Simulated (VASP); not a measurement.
# In2Au (Fm-3m) in VASP: further runs, part 2 of 2

VASP 6.6.1. The steps go on from the part before.

**3. Single point, PBEsol**

INCAR reads:

```
SYSTEM = In2Au
PREC = Accurate
ENCUT = 520
EDIFF = 1E-6
ISMEAR = 0
SIGMA = 0.1
LREAL = .False.
LASPH = .True.
NELM = 100
ALGO = Normal
ISIF = 2
LWAVE = .False.
LCHARG = .False.
GGA = PS
NBANDS = 26
```

KPOINTS reads:

```
Automatic mesh
0
Gamma
  18 18 18
  0 0 0
```

POSCAR reads:

```
In2Au
1.0
    0.0000000000      3.2694700000      3.2694700000
    3.2694700000      0.0000000000      3.2694700000
    3.2694700000      3.2694700000      0.0000000000
In Au
2 1
Direct
    0.7500000000      0.7500000000      0.7500000000
    0.2500000000      0.2500000000      0.2500000000
    0.0000000000      0.0000000000      0.0000000000
```

Potentials or basis: VASP PAW PBE potentials, release 64 (In_d, Au).

The run is started by

```
> cat potpaw_PBE.64/In_d/POTCAR potpaw_PBE.64/Au/POTCAR > POTCAR
> mpirun -np 1 vasp_std > vasp.out
```

OUTCAR:

```text
SYSTEM = In2Au
   PREC = Accurate
   ENCUT = 520
   EDIFF = 1E-6
   ISMEAR = 0
   LREAL = .False.
   LASPH = .True.
   NELM = 100
   ISIF = 2
   GGA = PS

 ion  position               nearest neighbor table
   1  0.750  0.750  0.750-   3 2.83   3 2.83   3 2.83   3 2.83   2 3.27   2 3.27   2 3.27   2 3.27
                             2 3.27   2 3.27
   2  0.250  0.250  0.250-   3 2.83   3 2.83   3 2.83   3 2.83   1 3.27   1 3.27   1 3.27   1 3.27
                             1 3.27   1 3.27
   3  0.000  0.000  0.000-   1 2.83   1 2.83   1 2.83   1 2.83   2 2.83   2 2.83   2 2.83   2 2.83

  LATTYP: Found a face centered cubic cell.
 ALAT       =     6.5389400000

  Lattice vectors:

 A1 = (   0.0000000000,   3.2694700000,   3.2694700000)
 A2 = (   3.2694700000,   0.0000000000,   3.2694700000)
 A3 = (   3.2694700000,   3.2694700000,   0.0000000000)

Analysis of symmetry for initial positions (statically):
=====================================================================
 Subroutine PRICEL returns:
 Original cell was already a primitive cell.

 Routine SETGRP: Setting up the symmetry group for a
 face centered cubic supercell.

 Subroutine GETGRP returns: Found 48 space group operations
[... 169 lines left out ...]

 val. band max:        7.7889933981   @ k =   0.1111   0.0556   0.0000
 cond. band min:       7.8022519337   @ k =   0.5000   0.1667   0.0556
 fundamental gap:      0.0132585357
 Fermi energy:         7.7973762414

 k-point     1 :       0.0000    0.0000    0.0000
  band No.  band energies     occupation
      1      -7.0392      2.00000
      2      -7.0392      2.00000
      3      -6.8921      2.00000
      4      -6.8921      2.00000
      5      -6.8921      2.00000
      6      -6.6231      2.00000
[... 685 lines left out ...]
     25      13.9655      0.00000
     26      14.9606      0.00000

 [... further k-points ...]

------------------------ aborting loop because EDIFF is reached ----------------------------------------

  FORCE on cell =-STRESS in cart. coord.  units (eV):
  Direction    XX          YY          ZZ          XY          YZ          ZX
  --------------------------------------------------------------------------------------
  -------------------------------------------------------------------------------------
  Total       -0.0168966     -0.0168966     -0.0168966      0.0000000      0.0000000      0.0000000
  in kB       -0.3873003     -0.3873003     -0.3873003      0.0000000      0.0000000      0.0000000
  external PRESSURE =      -0.3873003 kB  Pullay stress =       0.0000000 kB

 VOLUME and BASIS-vectors are now :
 -----------------------------------------------------------------------------
  energy-cutoff  :      520.00
  volume of cell :       69.90
      direct lattice vectors                 reciprocal lattice vectors
     0.000000000  3.269470000  3.269470000    -0.152929986  0.152929986  0.152929986
     3.269470000  0.000000000  3.269470000     0.152929986 -0.152929986  0.152929986
     3.269470000  3.269470000  0.000000000     0.152929986  0.152929986 -0.152929986

 POSITION                                       TOTAL-FORCE (eV/Angst)
 -----------------------------------------------------------------------------------
      4.90421      4.90421      4.90421         0.000000      0.000000     -0.000000
      1.63474      1.63474      1.63474        -0.000000     -0.000000      0.000000
      0.00000      0.00000      0.00000        -0.000000     -0.000000     -0.000000
 -----------------------------------------------------------------------------------
    total drift:                                0.000000      0.000000      0.000000

  FREE ENERGIE OF THE ION-ELECTRON SYSTEM (eV)
  ---------------------------------------------------
  free  energy   TOTEN  =       -10.6489298246 eV

  energy  without entropy=      -10.6442145679  energy(sigma->0) =      -10.64657220
```

stdout:

```text
POSCAR found type information on POSCAR InAu
 POSCAR found :  2 types and       3 ions
 scaLAPACK will be used
 -----------------------------------------------------------------------------
|                                                                             |
|                                                                             |
|     You enforced a specific xc type in the INCAR file but a different       |
|     I HOPE YOU KNOW WHAT YOU ARE DOING!                                     |
|                                                                             |
 -----------------------------------------------------------------------------

 LDA part: xc-table for (Slater+PW92), standard interpolation
 POSCAR, INCAR and KPOINTS ok, starting setup
 FFT: planning ... GRIDC
 FFT: planning ... GRID_SOFT
 FFT: planning ... GRID
 WAVECAR not read
 entering main loop
```

Run time: 3.6 min. Hardware: 1 thread of AMD EPYC 9R45 (Zen 5), shared host; peak memory 0.41 GiB.

What came out:

* Free energy: -10.6489 eV
* Pressure: 0.0 GPa
* Band gap on the k mesh: none (metal or under the smearing width)

Caveat: the PAW data sets were made with another functional, which shifts forces and pressure a little. Spin-orbit coupling is left out, which matters for the levels of Au.

**4. Single point, PBEsol**

INCAR, as its differences from that of step 3:

```diff
@@ -5,3 +5,3 @@
 ISMEAR = 0
-SIGMA = 0.1
+SIGMA = 0.5
 LREAL = .False.
```

KPOINTS reads:

```
Automatic mesh
0
Gamma
  12 12 12
  0 0 0
```

POSCAR is that of step 3.

The run is started by

```
> cat potpaw_PBE.64/In_d/POTCAR potpaw_PBE.64/Au/POTCAR > POTCAR
> mpirun -np 1 vasp_std > vasp.out
```

Wall time 84 s (1 thread of AMD EPYC 9R45 (Zen 5), shared host); peak memory 0.25 GiB.

Results (log left out):

| Property | Result |
| --- | --- |
| Free energy | -10.7086 eV |
| Pressure | 0.1 GPa |
| Band gap on the k mesh | none (metal or under the smearing width) |

Levels at points of the mesh, in eV from the Fermi level:
| k point | band 17 | band 18 | band 19 | band 20 | band 21 | band 22 |
| --- | --- | --- | --- | --- | --- | --- |
| (0.00, 0.00, 0.00) | 0.17 | 3.01 | 3.01 | 3.01 | 3.67 | 3.67 |
| (0.50, 0.00, 0.00) | -4.67 | 0.82 | 0.82 | 1.62 | 2.69 | 3.55 |
| (0.50, 0.50, 0.00) | -4.26 | -1.90 | -1.90 | -0.36 | 2.33 | 8.86 |

Caveat: the PAW data sets were made with another functional, which shifts forces and pressure a little. Spin-orbit coupling is left out, which matters for the levels of Au.

**5. Overview**

```tsv
k mesh	cutoff (eV)	smearing	gap on the mesh (eV)	pressure (GPa)
12 × 12 × 12	700	gaussian 0.1 eV	none	0.0
18 × 18 × 18	520	gaussian 0.1 eV	none	0.0
12 × 12 × 12	520	gaussian 0.5 eV	none	0.1
```

Alike in all rows: task single point; level PBEsol; potentials or basis VASP PAW PBE potentials, release 64 (In_d, Au); no spin polarisation; cell as given.

Every run on the cell as given and a fine mesh finds a metal.

Caveats: the PAW data sets were made with another functional, which shifts forces and pressure a little.

Total energies depend on the potentials used, so only differences within one code and one set of settings carry meaning.
